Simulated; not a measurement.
# Sr2IN: normal modes

The task, for Sr2IN: compute the harmonic modes.

Program: an electronic-structure code. Level of theory: DFT PBEsol, scalar-relativistic, plane waves, PAW. These are calculated values, not measurements.

2 further runs of the same task are left out: 1 that didn't finish, 1 set aside as unsound or not needed.

**1. The starting structure**

Symmetry: R-3m, No. 166, trigonal system. Conventional cell: a = 3.959 Å, b = 3.959 Å, c = 23.022 Å, α = 90.00°, β = 90.00°, γ = 120.00°. Around Sr (site symmetry 3m) lie 3 N at 2.63 Å and 3 I at 3.41 Å. I (site symmetry -3m) is surrounded by 6 Sr at 3.41 Å. N (site symmetry -3m) is surrounded by 6 Sr at 2.63 Å.

As a file:

```
Sr I N
1.0
    -1.97954    3.42866    0.00000
    -5.93862   -3.42866    0.00000
     1.97954    1.14289    7.67404
Sr I N
4 2 2
Direct
  0.50000 0.72356 0.67069
  0.00000 0.22356 0.67069
  0.50000 0.27644 0.32931
  0.00000 0.77644 0.32931
  0.50000 0.50000 0.00000
  0.00000 0.00000 0.00000
  0.50000 0.00000 0.50000
  0.00000 0.50000 0.50000
```

It is built from the cell relaxed beforehand with the same method (26.04 Å³/atom).

**2. The reference: the undisturbed cell on the scan's mesh**

The input, input.yaml:

```yaml
crystal:
  lattice:
    - [-1.9795396948, 3.428663327, 0.0]
    - [-5.9386190844, -3.428663327, 0.0]
    - [1.9795396948, 1.1428877757, 7.6740436878]
  atoms:
    - { symbol: Sr, position: [0.5, 0.7235621141, 0.6706863423] }
    - { symbol: Sr, position: [0.0, 0.2235621141, 0.6706863423] }
    - { symbol: Sr, position: [0.5, 0.2764378859, 0.3293136577] }
    - { symbol: Sr, position: [0.0, 0.7764378859, 0.3293136577] }
    - { symbol: I, position: [0.5, 0.5, 0.0] }
    - { symbol: I, position: [0.0, 0.0, 0.0] }
    - { symbol: "N", position: [0.5, 0.0, 0.5] }
    - { symbol: "N", position: [0.0, 0.5, 0.5] }
basis:
  ecutwfc: 420
kpoints:
  mp_grid: { grid: [8, 4, 4] }
hamiltonian:
  xc: pbesol
scf:
  occupations: { method: gaussian, width: 0.05 }
output:
  forces: true
  stress: true
  eigenvalues: true
```

On the command line:

```console
$ dft run input.yaml --threads 2 --pin off --max-ram 5120MiB --backend cpu --events-out ev --progress --plain --runs-dir out
```

The program printed, shortened:

```text
Warning: RAYON_NUM_THREADS=2 ignored (pool sized by the plan → 2); use --threads N
[...]
Pseudopotentials: kind: paw
Pseudopotential: Sr, paw, valence charge 10, recommended cutoff 420 eV (normal), Sr.paw
Pseudopotential: I, paw, valence charge 17, recommended cutoff 420 eV (normal), I.paw
Pseudopotential: N, paw, valence charge 5, recommended cutoff 420 eV (normal), N.paw
Functional definition: PBEsol
[...]
Crystal: 8 atoms, lattice volume = 208.340 Å³
Basis set: ecut = 420 eV, 4061 PW (Γ), exchange–correlation on 54×96×108 points (8 copies of the dense FFT grid, shifted against one another)
Bands: 51, of which v1, the nominal top of the filled ones, is band 42 counted from 1 (41 counted from 0)
Symmetry: 8 space group operations
Space group: R-3m (ITA 166), of the structure as read, at distance tolerance 5.9e-5 Å
k-points: 50 of 128
[...]
SCF iter   1: F=—  HF=-29599.774436 eV  |F-HF|=—  |Δ(HF+E_count)|=         —  Δρ=8.73e-3  dr2=2.29e-1  ethr=1.77e-3  ⟨swp⟩=16.3  Hψ=15640  notcnv=0  defer=9
[...]
SCF iter   6: F=-29599.736028 eV  HF=-29599.736028 eV  |F-HF|=6.97e-9  |Δ(HF+E_count)|=   3.14e-7  Δρ=5.51e-6  dr2=8.03e-8  ethr=1.19e-10  ⟨swp⟩=13.1  Hψ=13645  notcnv=0
[...]
SCF converged after 6 iterations
Free energy (F): -29599.736028 eV
[...]
E sigma→0 (E₀):  -29599.736028 eV
Fermi energy:    9.067187 eV
[...]
--- Forces (eV/Å), atoms counted from 1 ---
  atom   1  Sr     0.00000582     0.00000336    -0.00122835
  atom   2  Sr     0.00000582     0.00000336    -0.00122835
  atom   3  Sr    -0.00000582    -0.00000336     0.00122835
  atom   4  Sr    -0.00000582    -0.00000336     0.00122835
  atom   5  I     -0.00000000    -0.00000000     0.00000000
  atom   6  I      0.00000000    -0.00000000     0.00000000
  atom   7  N      0.00000000     0.00000000     0.00000000
  atom   8  N      0.00000000     0.00000000     0.00000000
[...]
--- Stress (GPa, compression-positive) ---
       -0.010998      -0.000575      -0.000037
       -0.000575      -0.010334      -0.000022
       -0.000038      -0.000022       0.037167
  P = ⅓ Tr σ = 0.0053 GPa (0.053 kbar)
--- Band table (eV; the first three rows and the last of 50) ---
[...]
```

It took 8.3 s on 2 threads of Intel Xeon 6975P-C (Granite Rapids), shared host; peak memory 0.74 GiB.

The cell is repeated 2 times, 8 atoms in all. Reference values: F = -29599.7360 eV; pressure 0.01 GPa; largest force 0.001 eV/Å; gap on the mesh 1.84 eV.

**3. Harmonic modes of this cell**

input.yaml: that of step 2 with these lines changed.

```diff
@@ -23,4 +23,8 @@
 output:
-  forces: true
-  stress: true
   eigenvalues: true
+phonons:
+  method: fd
+  supercell: [1, 1, 1]
+  amplitude: 0.02
+  eigenvectors: true
+  dielectric: false
```

On the command line:

```console
$ dft run input.yaml --threads 2 --pin off --max-ram 5120MiB --backend cpu --events-out ev --progress --plain --runs-dir out
```

The program printed, shortened:

```text
Warning: RAYON_NUM_THREADS=2 ignored (pool sized by the plan → 2); use --threads N
[...]
[... 5 set-up lines as earlier in the session ...]
[...]
Crystal: 8 atoms, lattice volume = 208.340 Å³
Basis set: ecut = 420 eV, 4061 PW (Γ), exchange–correlation on 54×96×108 points (8 copies of the dense FFT grid, shifted against one another)
Bands: 51, of which v1, the nominal top of the filled ones, is band 42 counted from 1 (41 counted from 0)
[... 1 set-up line as earlier in the session ...]
k-points: 50 of 128
[...]
  atom   7  N     -0.00000000     0.00000000     0.00000000
  atom   8  N     -0.00000000     0.00000000     0.00000000
[...]
--- Band table (eV; the first three rows and the last of 50) ---
[...]
--- Phonons: 8 displaced members + reference (amplitude 0.02 Å, Σ member SCF iterations 59) ---
  symmetry images taken by strict's conditions (phonons.symmetry_images: auto; settled by no image being taken that strict refuses)
  ASR residual: 3.949e-4 → 0.000e0 eV/Å²; symmetrization residual: 6.947e-4 eV/Å²
  largest component of a force at the reference: 1.2e-3 eV/Å
  ASR residual per site (eV/Å²): 3.95e-4 3.95e-4 3.95e-4 3.95e-4 1.51e-4 1.51e-4 2.87e-4 2.87e-4
  Γ frequencies (cm⁻¹): 0.00 0.00 0.00 66.04 66.04 66.81 71.19 91.29 94.19 103.36 103.36 107.29 112.83 116.99 117.12 155.31 184.03 191.44 223.61 223.62 225.73 246.33 350.75 378.85
  density of states and harmonic sums: on the 16×10×8 q-mesh, interpolated from the force constants of a 1×1×1 supercell (no non-analytic term)
  largest difference from the sums on the solved wave vectors: F 6.31e-1 eV, S 8.90e-4 and C_V 2.58e-4 eV/K
[...]
```

It took 1.7 min on 2 threads of Intel Xeon 6975P-C (Granite Rapids), shared host; peak memory 0.98 GiB.

The modes, lowest first (cm⁻¹, without the LO–TO term): 1: 0, 2: 0, 3: 0, 4: 66, 5: 66, 6: 67, 7: 71, 8: 91, 9: 94, 10: 103, 11: 103, 12: 107, 13: 113, 14: 117, 15: 117, 16: 155, 17: 184, 18: 191, 19: 224, 20: 224, 21: 226, 22: 246, 23: 351, 24: 379. The cell doubles the primitive one, so its zone centre also holds the primitive cell's point q = (0, 1/2, 1/2). Three modes near zero are the rigid translations.

**4. Summary of results**

| quantity | value |
| --- | --- |
| modes | 24 from 0 to 379 cm⁻¹ |

In words: No mode of this cell is imaginary beyond 10 cm⁻¹; other wave vectors were not probed. These runs have no spin-orbit coupling; with I it would split and shift bands.
